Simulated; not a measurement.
# Na₂S: do the settings matter for the field gradients?

Cell: a structure deposited in the COD.

```cif
data_Na2S
_symmetry_space_group_name_H-M 'Pnma'
_symmetry_Int_Tables_number 62
_cell_length_a 6.7070
_cell_length_b 4.1200
_cell_length_c 8.0250
_cell_angle_alpha 90.000
_cell_angle_beta 90.000
_cell_angle_gamma 90.000
loop_
_atom_site_label
_atom_site_type_symbol
_atom_site_symmetry_multiplicity
_atom_site_Wyckoff_symbol
_atom_site_fract_x
_atom_site_fract_y
_atom_site_fract_z
Na1 Na 4 c 0.1517 0.2500 0.5758
Na5 Na 4 c 0.0173 0.2500 0.1851
S S 4 c 0.2457 0.2500 0.8843
```

One atom of each set is listed.

Reference run. All values are calculated (DFT, PBE, plane waves and PAW, scalar-relativistic, 420 eV cutoff, Γ-centred 4×7×4 k-points, Fermi–Dirac smearing 0.02 eV), not measured.

Question: The input is changed as follows: `kpoints.mp_grid.grid`: [4, 7, 4] → [1, 2, 1]. What happens to V_zz (10²¹ V/m²) and η?

Answer: 

| site | V_zz reference | η reference | V_zz changed | η changed |
| --- | --- | --- | --- | --- |
| Na1 | -0.97 | 0.19 | -0.55 | 0.02 |
| Na5 | 0.83 | 0.30 | 0.78 | 0.88 |
| S | -0.51 | 0.91 | 1.59 | 0.90 |

The largest change of V_zz along a kept axis is on Na1, from -0.97 to -0.55. The whole tensor moves most on S, by 1.53 along its most changed direction. In per cent, |V_zz| changes by -43 to -6 on Na (all sites that start above 0.5, bar those whose gradient vanishes or changes sign or whose main axis turns by over 40°). Where |V_zz| stays above 0.1 and the axes keep their order, η moves most on Na5, from 0.30 to 0.88. On S the largest principal value lies along another axis in the second run, so the two V_zz can't be compared directly. SCF iterations: 6 and 6. In the changed run the k-mesh is coarser than the standard one, so its values aren't converged ones.

On the reference run: At this cell the PBE pressure is 7 GPa, so with PBE the cell would grow if it were relaxed. The largest force is 0.4 eV/Å, so the atoms aren't at the calculated equilibrium and relaxing them would move these values.

Run times: of two timed runs behind this (inputs of 12 atoms), the shorter needed 2.4 s of wall time and the longer 23 s, on one thread of Intel Xeon Platinum 8488C (Sapphire Rapids). Launch command: `dft run input.yaml --threads 1 --pin off --max-ram 2560MiB --backend cpu --events-out ev --progress --plain --runs-dir out`. The hosts were shared, and the program was a development build.
